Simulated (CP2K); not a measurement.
ZrSe3 under changes of volume

One of the cells (23.742 Å³/atom); the others are scaled copies at fixed shape and fractional positions:

```
Zr Se
1.0
     5.41090    0.00000    0.00000
     0.00000    3.74880    0.00000
    -1.22942    0.00000    9.36363
Zr Se
2 6
Direct
  0.71500 0.75000 0.34400
  0.28500 0.25000 0.65600
  0.11200 0.75000 0.83100
  0.88800 0.25000 0.16900
  0.54400 0.75000 0.82600
  0.45600 0.25000 0.17400
  0.23800 0.75000 0.44600
  0.76200 0.25000 0.55400
```

| Quantity | Value |
| --- | --- |
| Program | CP2K 2026.2 |
| Functional | PBEsol |
| Potentials or basis | POTENTIAL_UZH Zr GTH-PBE-q12, Se GTH-PBE-q6; TZVP-MOLOPT-PBE-GTH basis |
| Density cutoff | 6123 eV |
| k mesh | 5 × 7 × 3 |
| Occupations | fermi-dirac, width 0.05 eV |
| Spin | no spin polarisation |

```tsv
volume (Å³/atom)	energy over the lowest point (meV/atom)	pressure (GPa)	gap on the mesh (eV)	largest force (eV/Å)
22.317	42.14	7.9	0.34	1.628
22.792	?	?	?	?
23.267	9.13	3.4	0.43	0.970
23.742	1.88	1.5	0.47	0.681
24.217	0.00	-0.2	0.50	0.428
24.692	2.96	-1.8	0.50	0.251
25.166	10.29	-3.2	0.50	0.286
```

Task: What does the run at 22.792 Å³/atom give?

Result: Energy over the lowest point 22.34 meV/atom; pressure 5.5 GPa; gap on the mesh 0.39 eV; largest force 1.286 eV/Å.

Worked out: A Birch-Murnaghan fit of order 3 (a polynomial in V^(-2/3)) to the other rows has its minimum at 24.16 Å³/atom with B0 = V·E''(V) = 84 GPa and B' = 4.2 at fixed shape and positions, which overstates the stiffness. It gives 22.34 meV/atom at 22.792 Å³/atom, against the run's 22.34, and -dE/dV = 5.5 GPa, against 5.5. A parabola through the other rows of the gap, of slope 2.4 eV per unit of ln V there, gives 0.39 eV, against the run's 0.39.

Energies are extrapolated to zero smearing.

Caveats: the potentials were made for another functional, which shifts forces and pressure; an odd mesh through Γ misses points on the zone boundary, where band edges often lie; this functional lacks dispersion, which binds the layers, so the pressure and a relaxed spacing across them are unreliable; the basis of atomic orbitals isn't converged, which shifts pressures, moduli and gaps. Spin-orbit coupling on Se, Zr is left out.

Timing: 7 timed runs behind this (PBEsol single point; inputs of 8 atoms) needed 26 to 36 s of wall time each (median 29 s), on 3 MPI ranks of Arm Neoverse V2. Launch command: `OMP_NUM_THREADS=1 mpirun -n 3 cp2k.psmp -i zrse3_eos.inp -o zrse3_eos.out`. The hosts were shared with other jobs, which can slow a run.
